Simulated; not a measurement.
## Two runs on YHg

The cell is COD entry 1523310, as deposited and not checked against the literature; nothing was relaxed.

First run: DFT, r2SCAN, all-electron LAPW, scalar-relativistic.

Command: `dft run input.yaml --threads 1 --pin off --max-ram 2048MiB --backend cpu --events-out ev --progress --plain --runs-dir out` The run took 37 s on 1 thread of Arm Neoverse V1 (shared host), peak memory 0.52 GiB.

```yaml
crystal:
  lattice:
    - [3.682, 0.0, 0.0]
    - [0.0, 3.682, 0.0]
    - [0.0, 0.0, 3.682]
  atoms:
    - { symbol: "Y", position: [0.5, 0.5, 0.5] }
    - { symbol: Hg, position: [0.0, 0.0, 0.0] }
kpoints:
  mp_grid: { grid: [11, 11, 11] }
  band_path:
    path:
      - [0.0, 0.0, 0.0]
      - [0.0, 0.5, 0.0]
      - [0.5, 0.5, 0.0]
      - [0.0, 0.0, 0.0]
      - [0.5, 0.5, 0.5]
      - [0.0, 0.5, 0.0]
      - [0.5, 0.5, 0.5]
      - [0.5, 0.5, 0.0]
    npoints: 5
scf:
  occupations: { method: fermi_dirac, width: 0.08 }
hamiltonian:
  xc: r2scan
  pseudopotentials: { kind: all_electron, lapw: { basis_error: 0.00025 } }
output:
  forces: true
  stress: true
  eigenvalues: true
```

Result: converged; pressure 1.37 GPa; 11 SCF iterations.

Spin polarisation is left out, and whether a magnetic state lies lower isn't shown here.

No spin–orbit coupling, which matters for the heavy atoms here.

The input is then changed:

```diff
@@ -21,5 +21,6 @@
     npoints: 5
 scf:
-  occupations: { method: fermi_dirac, width: 0.08 }
+  occupations: { method: tetrahedron_uncorrected }
+  lower_state_search: standard
 hamiltonian:
   xc: r2scan
```

(1) What does the second run give?

Results:

(1) It converged; energy at zero smearing +15.1 meV/atom from the first run; pressure 1.39 GPa; 11 SCF iterations.
